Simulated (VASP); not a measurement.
The system is SnIr.

```
Sn Ir
1.0
     3.99409    0.00000    0.00000
    -1.99704    3.45898    0.00000
     0.00000    0.00000    5.64292
Sn Ir
2 2
Direct
  0.66667 0.33333 0.75000
  0.33333 0.66667 0.25000
  0.00000 0.00000 0.50000
  0.00000 0.00000 0.00000
```

The cell comes from a database or a generator and needn't be the stable form of this composition.

| Item | Value |
| --- | --- |
| Program | VASP 6.6.1 |
| Task | relaxation of cell and atoms |
| Functional | PBE |
| Potentials or basis | VASP PAW PBE potentials, release 64 (Sn_d, Ir) |
| Cutoff | 600 eV |
| k mesh | 6 × 6 × 4 |
| Occupations | gaussian, width 0.1 eV |
| Spin | no spin polarisation |

At the start: pressure 3.6 GPa; volume 19.49 Å³/atom.

Question: How do energy, volume and symmetry change on relaxing?

Answer: Over 5 steps the energy falls by 4.8 meV/atom and the volume is 19.92 Å³/atom (+2.2 %); space group P6_3/mmc (No. 194, to 0.05 Å).

The path:
```
step  energy change (eV)  largest force (eV/Å)  pressure (GPa)  volume (Å³)
   1              0.0000                0.0000            3.59        77.96
   2              0.0430                0.0000           -5.71        82.99
   3             -0.0188                0.0000           -0.04        79.69
   4             -0.0188                0.0000            0.08        79.66
   5             -0.0192                0.0000            0.05        79.69
```

Final structure:
```
CELL_PARAMETERS angstrom
4.02823 0.00000 0.00000
-2.01412 3.48855 0.00000
0.00000 0.00000 5.67062
ATOMIC_POSITIONS crystal
Sn 0.66667 0.33333 0.75000
Sn 0.33333 0.66667 0.25000
Ir 0.00000 0.00000 0.50000
Ir 0.00000 0.00000 0.00000
```

Cost: the PBE cell relaxation behind this (4 atoms in its input) took 68 s of wall time on one MPI rank of AMD EPYC 9R45 (Zen 5). The command was `mpirun -np 1 vasp_std > vasp.out`. The host was shared with other jobs, which can slow a run.
